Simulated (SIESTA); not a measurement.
TePd: equation of state with LDA

Crystal: TePd.

```
Te Pd
1.0
     4.15210    0.00000    0.00000
    -2.07605    3.59582    0.00000
     0.00000    0.00000    5.67190
Te Pd
2 2
Cartesian
  2.0761 1.1986 4.2539
  0.0000 2.3972 1.4180
  0.0000 0.0000 2.8359
  0.0000 0.0000 0.0000
```

| Property | Result |
| --- | --- |
| Program | SIESTA 5.4.2 |
| Task | equation of state |
| Functional | LDA |
| Potentials or basis | PseudoDojo 0.4 standard (LDA files) |
| Basis | DZP (energy shift 0.003 Ry; two zetas on semicore shells) |
| Grid cutoff | 800 Ry |
| Energy shift | 0.003 Ry |
| k mesh | 7 × 7 × 5 |
| Occupations | fermi-dirac, width 0.05 eV |
| Spin | no spin polarisation |

The equilibrium volume is 20.99 Å³/atom. The bulk modulus at fixed shape and positions is 124 GPa and the pressure derivative of the bulk modulus is 5.1.

Energy against volume, from the lowest point:
| volume (Å³/atom) | energy (meV/atom) |
| --- | --- |
| 19.900 | 23.70 |
| 20.324 | 8.03 |
| 20.747 | 0.46 |
| 21.171 | 0.00 |
| 21.594 | 5.81 |
| 22.018 | 17.18 |
| 22.441 | 33.50 |

All runs of the series together: 8.9 min on 1 thread of Arm Neoverse V2 (shared host).

Caveat: the cell was scaled at fixed shape and fractional positions, which overstates the stiffness of a crystal with free parameters, most of all of layers and chains; the basis of atomic orbitals isn't converged, which shifts pressures, moduli and gaps. Spin-orbit coupling is left out, which matters for the levels of Te.
